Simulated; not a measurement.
## CuPd (Skaergaardite) under changes of volume

One of the cells (13.339 Å³/atom); the others are scaled copies at fixed shape and fractional positions:

```
Pd Cu
1.0
     2.98800    0.00000    0.00000
     0.00000    2.98800    0.00000
     0.00000    0.00000    2.98800
Pd Cu
1 1
Direct
  0.50000 0.50000 0.50000
  0.00000 0.00000 0.00000
```

| Property | Result |
| --- | --- |
| Program | unnamed code |
| Functional | PBE0 |
| Potentials or basis | built-in PAW |
| Cutoff | 420 eV (not typed: the program's choice for these potentials) |
| k mesh | 6 × 6 × 6 |
| Occupations | fermi-dirac, width 0.05 eV |
| Spin | no spin polarisation |

| volume (Å³/atom) | energy over the lowest point (meV/atom) | pressure (GPa) |
| --- | --- | --- |
| 12.538 | ? | ? |
| 12.805 | 19.50 | 9.4 |
| 13.072 | 7.09 | 5.5 |
| 13.339 | 0.92 | 2.0 |
| 13.605 | 0.00 | -1.0 |
| 13.872 | 4.02 | -3.7 |
| 14.139 | 12.19 | -6.1 |

What does the run at 12.538 Å³/atom give?

Energy over the lowest point 38.85 meV/atom; pressure 13.9 GPa.

Worked out: A Birch-Murnaghan fit of order 3 (a polynomial in V^(-2/3)) to the other rows has its minimum at 13.51 Å³/atom with B0 = V·E''(V) = 152 GPa and B' = 5.2. It gives 38.81 meV/atom at 12.538 Å³/atom, against the run's 38.85, and -dE/dV = 13.9 GPa, against 13.9.

Energies are extrapolated to zero smearing.

Caveats: the PAW data sets come from PBE, with cores solved anew for the run's functional, which leaves a small shift of forces and pressure; the thresholds are loose for stress.

Cost: 7 timed runs behind this (PBE0 single point; inputs of 2 atoms) needed 18 to 36 s of wall time each (median 22 s), on one NVIDIA H100 GPU, with 2 threads of AMD EPYC 7R13 (Zen 3). The hosts were shared, so the times are rough. The program was a development build.
